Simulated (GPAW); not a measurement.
Crystal: BP.

```
CELL_PARAMETERS angstrom
0.00000 2.26900 2.26900
2.26900 0.00000 2.26900
2.26900 2.26900 0.00000
ATOMIC_POSITIONS crystal
P 0.75000 0.75000 0.75000
B 0.00000 0.00000 0.00000
```

* Program: GPAW 26.7.0
* Task: relaxation of cell and atoms
* Functional: PBE
* Dispersion: D4
* Potentials or basis: GPAW PAW data sets (gpaw-data 1.2.1)
* Cutoff: 800 eV
* Basis: pw
* k mesh: 10 × 10 × 10
* Occupations: fermi-dirac, width 0.05 eV
* Spin: no spin polarisation

At the start: pressure -3.4 GPa; volume 11.68 Å³/atom.

Question: Where does the relaxation end?

Answer: Over 3 steps the energy falls by 2.4 meV/atom and the volume is 11.44 Å³/atom (-2.1 %); space group F-43m (No. 216, to 0.05 Å).

The path:
| step | energy change (eV) | largest force (eV/Å) | pressure (GPa) | volume (Å³) |
| --- | --- | --- | --- | --- |
| 1 | 0.0000 | 0.0000 | -3.43 | 23.36 |
| 2 | -0.0022 | 0.0000 | -2.58 | 23.24 |
| 3 | -0.0048 | 0.0000 | 0.05 | 22.87 |

Final structure:
```
P B
1.0
     0.00000    2.25302    2.25302
     2.25302    0.00000    2.25302
     2.25302    2.25302    0.00000
P B
1 1
Direct
  0.75000 0.75000 0.75000
  0.00000 0.00000 0.00000
```

Caveat: the real-space grid changes only in steps as the cell moves.

The PBE+D4 cell relaxation behind this (2 atoms in its input) took 80 s of wall time on one thread of Arm Neoverse V1. The host was shared with other jobs, which can slow a run.
